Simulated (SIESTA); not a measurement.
# TiPd under changes of volume

One of the cells (15.620 Å³/atom); the others are scaled copies at fixed shape and fractional positions:

```
CELL_PARAMETERS angstrom
2.83335 0.00000 0.00000
0.00000 2.83335 0.00000
0.00000 0.00000 3.89137
ATOMIC_POSITIONS crystal
Pd 0.50000 0.50000 0.50000
Ti 0.00000 0.00000 0.00000
```

The cell comes from a database or a generator and needn't be the stable form of this composition.

* Program: SIESTA 5.4.2
* Functional: PBEsol
* Potentials or basis: PseudoDojo 0.4 standard (PBEsol files)
* Basis: DZP (energy shift 0.003 Ry; two zetas on semicore shells)
* Grid cutoff: 800 Ry
* Energy shift: 0.003 Ry
* k mesh: 9 × 9 × 7
* Occupations: fermi-dirac, width 0.05 eV
* Spin: no spin polarisation

```csv
volume (Å³/atom),energy over the lowest point (meV/atom),pressure (GPa)
14.395,?,?
14.701,2.63,3.4
15.007,0.00,-0.4
15.620,14.40,-6.7
15.926,29.89,-9.3
16.232,50.11,-11.7
```

Problem. What does the run at 14.395 Å³/atom give?

Solution. Energy over the lowest point 12.92 meV/atom; pressure 7.6 GPa.

Worked out: A Birch-Murnaghan fit of order 3 (a polynomial in V^(-2/3)) to the other rows has its minimum at 14.97 Å³/atom with B0 = V·E''(V) = 177 GPa and B' = 5.0 at fixed shape and positions, which overstates the stiffness. It gives 12.93 meV/atom at 14.395 Å³/atom, against the run's 12.92, and -dE/dV = 7.6 GPa, against 7.6.

Energies are extrapolated to zero smearing.

Caveats: the basis of atomic orbitals isn't converged, which shifts pressures, moduli and gaps.

Timing: 6 timed runs behind this (PBEsol single point; inputs of 2 atoms) needed 63 to 70 s of wall time each (median 67 s), on one thread of Intel Xeon 6975P-C (Granite Rapids). Launch command of the longest: `siesta TiPd.fdf > TiPd.out 2>&1`. The hosts were shared with other jobs.
